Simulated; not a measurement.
CuO:

```xyz
6
Lattice="4.1609 0.0000 0.0000 0.0000 4.1609 0.0000 0.0000 0.0000 3.8876" Properties=species:S:1:pos:R:3 pbc="T T T"
Cu    2.0805    0.0000    1.9438
Cu    0.0000    2.0805    1.9438
Cu    0.0000    0.0000    0.0000
O     0.0000    0.0000    1.9438
O     2.0805    0.0000    0.0000
O     0.0000    2.0805    0.0000
```

Measurements of this composition are mostly on another form, of space group No. 15.

Base run:

```yaml
Program: an electronic-structure code
Functional: PBEsol
Potentials_or_basis: built-in PAW
Cutoff: 420 eV
Density_cutoff: 1680 eV
k_mesh: 7 × 7 × 7
Occupations: fermi-dirac, width 0.05 eV
Spin: no spin polarisation
Hubbard_terms: Cu d U = 5.3 eV
```

Its results: band gap on the k mesh none (metal or under the smearing width); pressure -2.4 GPa.

Q: After a change of settings the same cell gave: band gap on the k mesh none (metal or under the smearing width); pressure -3.0 GPa. Which change was it?
A. hubbard terms from Cu d U = 5.3 eV to none; hubbard projectors from ortho-atomic (the default) to none
B. functional from PBEsol to BLYP; hubbard terms from Cu d U = 5.3 eV to none; hubbard projectors from ortho-atomic (the default) to none
C. hubbard terms from Cu d U = 5.3 eV to Cu d U = 4.5 eV
D. functional from PBEsol to r2SCAN; cutoff from 420 eV to 500 eV; density cutoff from 1680 eV to 2000 eV; hubbard terms from Cu d U = 5.3 eV to none; hubbard projectors from ortho-atomic (the default) to none

A: C.

Caveats: an odd number of electrons without spin polarisation forces a metal; a magnetic or distorted state may lie lower; the run has no spin polarisation; U without spin polarisation on a metal has little footing; the PAW data sets come from PBE, with cores solved anew for the run's functional, which leaves a small shift of forces and pressure.

Not every run made on this cell is shown here.

Timing: 6 timed runs behind this (inputs of 6 atoms) needed 12 to 21 s of wall time each (median 15 s), on 2 threads of Arm Neoverse V1 or Arm Neoverse V2. For example: PBEsol+U band structure (2 runs), 14 to 16 s each; r2SCAN band structure, 21 s. Launch command: `dft run input.yaml --threads 2 --pin off --max-ram 5632MiB --backend cpu --events-out ev --progress --plain --runs-dir out`. Each time covers all that its run computed. The hosts were shared, so the times are rough. The program was a development build.
